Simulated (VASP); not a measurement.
# Zr2Si3 in VASP: reference runs

How does Zr2Si3 come out in PBE? The cell is run as given.

Program: VASP 6.6.1. These are calculated values, not measurements. Logs are shortened: lines on timing, memory, paths and dates and some standing lists are left out, and cuts for length are marked.

## (1) The cell of the first run

The cell holds a slab with vacuum, 10 atoms: a = 3.672 Å, b = 3.706 Å, c = 25.474 Å, α = 90.00°, β = 90.00°, γ = 90.00°.

## (2) Single point, PBE (the (0 1 0) slab of ZrSi2, cut from the database cell, not relaxed)

File INCAR:

```
SYSTEM = Zr2Si3
  PREC = Accurate
  ENCUT = 520
  EDIFF = 1E-7
  ISMEAR = -1
  SIGMA = 0.05
  LREAL = .False.
  LASPH = .True.
  NELM = 80
  ALGO = Normal
  ISIF = 2
  LWAVE = .False.
  LCHARG = .False.
  LDIPOL = .True.
  IDIPOL = 3
  DIPOL = 0.5 0.5 0.500
  GGA = PE
  NBANDS = 47
```

File KPOINTS:

```
regular mesh
0
Gamma
  7 7 1
  0 0 0
```

File POSCAR:

```
Zr2Si3
1.0
    3.6720000000      0.0000000000      0.0000000000
    0.0000000000      3.7060000000      0.0000000000
    0.0000000000      0.0000000000     25.4736380000
Zr Si
4 6
Direct
    0.7500000000      0.5000000000      0.2944220217
    0.2500000000      0.5000000000      0.4163574123
    0.7500000000      0.0000000000      0.5836425877
    0.2500000000      0.0000000000      0.7055779783
    0.2500000000      0.0000000000      0.3251950899
    0.7500000000      0.0000000000      0.3855843441
    0.7500000000      0.5000000000      0.4997686235
    0.2500000000      0.0000000000      0.5002313765
    0.2500000000      0.5000000000      0.6144156559
    0.7500000000      0.5000000000      0.6748049101
```

Potentials or basis: VASP PAW PBE potentials, release 64 (Zr_sv, Si).

Command:

```sh
$ cat potpaw_PBE.64/Zr_sv/POTCAR potpaw_PBE.64/Si/POTCAR > POTCAR
$ mpirun -np 1 vasp_std > vasp.out
```

OUTCAR:

```text
SYSTEM = Zr2Si3
   PREC = Accurate
   ENCUT = 520
   EDIFF = 1E-7
   ISMEAR = -1
   LREAL = .False.
   LASPH = .True.
   NELM = 80
   ISIF = 2
   GGA = PE

 ion  position               nearest neighbor table
   1  0.750  0.500  0.294-   5 2.72   5 2.72   5 2.72   5 2.72   6 2.97   6 2.97   2 3.61   2 3.61

   2  0.250  0.500  0.416-   6 2.72   6 2.72   6 2.72   6 2.72   7 2.81   7 2.81   8 2.83   8 2.83
                             5 2.97   5 2.97   1 3.61   1 3.61
   3  0.750  0.000  0.584-   9 2.72   9 2.72   9 2.72   9 2.72   8 2.81   8 2.81   7 2.83   7 2.83
                            10 2.97  10 2.97   4 3.61   4 3.61
   4  0.250  0.000  0.706-  10 2.72  10 2.72  10 2.72  10 2.72   9 2.97   9 2.97   3 3.61   3 3.61

   5  0.250  0.000  0.325-   6 2.40   6 2.40   1 2.72   1 2.72   1 2.72   1 2.72   2 2.97   2 2.97

   6  0.750  0.000  0.386-   5 2.40   5 2.40   2 2.72   2 2.72   2 2.72   2 2.72   1 2.97   1 2.97
[... 5 lines left out ...]
   9  0.250  0.500  0.614-  10 2.40  10 2.40   3 2.72   3 2.72   3 2.72   3 2.72   4 2.97   4 2.97

  10  0.750  0.500  0.675-   9 2.40   9 2.40   4 2.72   4 2.72   4 2.72   4 2.72   3 2.97   3 2.97

  LATTYP: Found a simple orthorhombic cell.
 ALAT       =     3.6720000000
 B/A-ratio  =     1.0092592593
 C/A-ratio  =     6.9372652505

  Lattice vectors:

 A1 = (   3.6720000000,   0.0000000000,   0.0000000000)
 A2 = (   0.0000000000,   3.7060000000,   0.0000000000)
 A3 = (   0.0000000000,   0.0000000000,  25.4736380000)

Analysis of symmetry for initial positions (statically):
=====================================================================
 Subroutine PRICEL returns:
 Original cell was already a primitive cell.

 Routine SETGRP: Setting up the symmetry group for a
 simple orthorhombic supercell.

 Subroutine GETGRP returns: Found  8 space group operations
 (whereof  2 operations were pure point group operations)
 out of a pool of  8 trial point group operations.

The static configuration has the point symmetry C_1h.
 The point group associated with its full space group is D_2h.

Analysis of symmetry for dynamics (positions and initial velocities):
=====================================================================
 Subroutine PRICEL returns:
 Original cell was already a primitive cell.

 Routine SETGRP: Setting up the symmetry group for a
 simple orthorhombic supercell.

 Subroutine GETGRP returns: Found  8 space group operations
 (whereof  2 operations were pure point group operations)
 out of a pool of  8 trial point group operations.

The dynamic configuration has the point symmetry C_1h.
 The point group associated with its full space group is D_2h.

[... 122 lines left out ...]
   IALGO  =     38    algorithm
   IMIX   =      4    mixing-type and parameters
     AMIX     =   0.40;   BMIX     =  1.00
     AMIX_MAG =   1.60;   BMIX_MAG =  1.00
  volume/ion in A,a.u.               =      34.67       233.94
  Fermi-wavevector in a.u.,A,eV,Ry     =   0.969511  1.832110 12.788812  0.939951
  Thomas-Fermi vector in A             =   2.099569
   LORBIT       =      0    0 simple, 1 ext, 2 COOP (PROOUT), +10 PAW based schemes
   GGA     = PE    functional components
   LHFCALC =     F    Hartree Fock is set to
   AEXX    =    0.0000 exact exchange contribution
   IVDW    =     0    specifies the selected vdW correction
   LEPSILON=     F    determine dielectric tensor
   LRPA    =     F    only Hartree local field effects (RPA)
 non-spin polarized calculation
  energy-cutoff  :      520.00
  volume of cell :      346.66
 maximum number of plane-waves:      9373
 NGX is ok and might be reduce to    28
   NGX = 13   NGY = 13   NGZ = 95

 dipolmoment           0.000000      0.000000      0.000000 electrons x Angstroem

 number of electron      72.0000000 magnetization

 dipolmoment           0.000000      0.000000     -0.000000 electrons x Angstroem

 Free energy of the ion-electron system (eV)
  ---------------------------------------------------
  ext. energy  EPLUGINS =         0.00000000
  ---------------------------------------------------
  free energy    TOTEN  =       -70.45522318 eV

  energy without entropy =      -70.39624272  energy(sigma->0) =      -70.42573295

 E-fermi :   3.3342     XC(G=0):  -6.4458

 val. band max:        3.3312043314   @ k =   0.2857   0.1429   0.0000
 cond. band min:       3.3425298778   @ k =   0.1429   0.1429   0.0000
 fundamental gap:      0.0113255464
 Fermi energy:         3.3341670779

 k-point     1 :       0.0000    0.0000    0.0000
  band No.  band energies     occupation
      1     -46.0398      2.00000
      2     -46.0398      2.00000
      3     -45.3413      2.00000
      4     -45.3410      2.00000
      5     -24.2586      2.00000
      6     -24.2585      2.00000
[... 789 lines left out ...]
     46       6.5192      0.00000
     47       6.6169      0.00000

------------------------ aborting loop because EDIFF is reached ----------------------------------------

 vacuum level on the upper side and lower side of the slab       (xc-potential included)        -0.231        -0.231

  FORCE on cell =-STRESS in cart. coord.  units (eV):
  Direction    XX          YY          ZZ          XY          YZ          ZX
  --------------------------------------------------------------------------------------
  -------------------------------------------------------------------------------------
  Total       -0.1824491     -3.3376926     -2.3260942     -0.0000000      0.0000000     -0.0000000
  in kB       -0.8432440    -15.4261611    -10.7507513     -0.0000000      0.0000000     -0.0000000
  external PRESSURE =      -9.0067188 kB  Pullay stress =       0.0000000 kB

 VOLUME and BASIS-vectors are now :
 -----------------------------------------------------------------------------
  energy-cutoff  :      520.00
  volume of cell :      346.66
      direct lattice vectors                 reciprocal lattice vectors
     3.672000000  0.000000000  0.000000000     0.272331155  0.000000000  0.000000000
     0.000000000  3.706000000  0.000000000     0.000000000  0.269832704  0.000000000
     0.000000000  0.000000000 25.473638000     0.000000000  0.000000000  0.039256270

 POSITION                                       TOTAL-FORCE (eV/Angst)
 -----------------------------------------------------------------------------------
      2.75400      1.85300      7.50000        -0.000000     -0.000000      1.329727
      0.91800      1.85300     10.60614        -0.000000     -0.000000     -0.069301
      2.75400      0.00000     14.86750        -0.000000      0.000000      0.069301
      0.91800      0.00000     17.97364        -0.000000      0.000000     -1.329727
      0.91800      0.00000      8.28390        -0.000000     -0.000000     -1.105206
      2.75400      0.00000      9.82224        -0.000000     -0.000000     -0.260463
      2.75400      1.85300     12.73092         0.000000     -0.000000      0.010260
      0.91800      0.00000     12.74271         0.000000     -0.000000     -0.010260
      0.91800      1.85300     15.65140        -0.000000     -0.000000      0.260463
      2.75400      1.85300     17.18974        -0.000000     -0.000000      1.105206
 -----------------------------------------------------------------------------------
    total drift:                                0.000000     -0.000000     -0.000000

  FREE ENERGIE OF THE ION-ELECTRON SYSTEM (eV)
  ---------------------------------------------------
  free  energy   TOTEN  =       -70.4552231840 eV

  energy  without entropy=      -70.3962427222  energy(sigma->0) =      -70.42573295

 vacuum level on the upper side and lower side of the slab         6.574         6.574
```

OSZICAR:

```text
N       E                     dE             d eps       ncg     rms          rms(c)
DAV:   1     0.617568357412E+03    0.61757E+03   -0.33710E+04  1640   0.133E+03
DAV:   2    -0.192142039960E+02   -0.63678E+03   -0.62226E+03  1828   0.360E+02
DAV:   3    -0.715148929215E+02   -0.52301E+02   -0.51502E+02  2249   0.825E+01
[... 19 lines left out ...]
DAV:  23    -0.704552208443E+02   -0.11449E-04   -0.11850E-06  1432   0.186E-03    0.163E-03
DAV:  24    -0.704552223564E+02   -0.15121E-05   -0.34956E-07  1512   0.195E-03    0.800E-04
DAV:  25    -0.704552228959E+02   -0.53944E-06   -0.69663E-08  1208   0.800E-04    0.150E-04
DAV:  26    -0.704552231044E+02   -0.20859E-06   -0.19954E-08  1200   0.292E-04    0.154E-04
DAV:  27    -0.704552231840E+02   -0.79571E-07   -0.95570E-09  1161   0.196E-04
   1 F= -.70455223E+02 E0= -.70425733E+02  d E =-.589805E-01
```

stdout:

```text
POSCAR found type information on POSCAR ZrSi
 POSCAR found :  2 types and      10 ions
 scaLAPACK will be used
 LDA part: xc-table for (Slater+PW92), standard interpolation
 POSCAR, INCAR and KPOINTS ok, starting setup
 FFT: planning ... GRIDC
 FFT: planning ... GRID_SOFT
 FFT: planning ... GRID
 WAVECAR not read
 entering main loop
```

It took 8.8 min on 1 thread of Intel Xeon Platinum 8488C (Sapphire Rapids), shared host; peak memory 0.47 GiB.

Results:

- Free energy: -70.4552 eV
- Largest force: 1.330 eV/Å
- Band gap on the k mesh: none (metal or under the smearing width)

Forces in eV/Å, atoms in the order of the input:
```
Zr   0.000  0.000  1.330
Zr   0.000  0.000 -0.069
Zr   0.000  0.000  0.069
Zr   0.000  0.000 -1.330
Si   0.000  0.000 -1.105
Si   0.000  0.000 -0.260
Si   0.000  0.000  0.010
Si   0.000  0.000 -0.010
Si   0.000  0.000  0.260
Si   0.000  0.000  1.105
```

Levels at points of the mesh, in eV from the Fermi level:
| k point | band 33 | band 34 | band 35 | band 36 | band 37 | band 38 | band 39 | band 40 |
| --- | --- | --- | --- | --- | --- | --- | --- | --- |
| (0.00, 0.00, 0.00) | -1.91 | -1.42 | -0.57 | -0.22 | 0.47 | 1.06 | 1.09 | 1.40 |
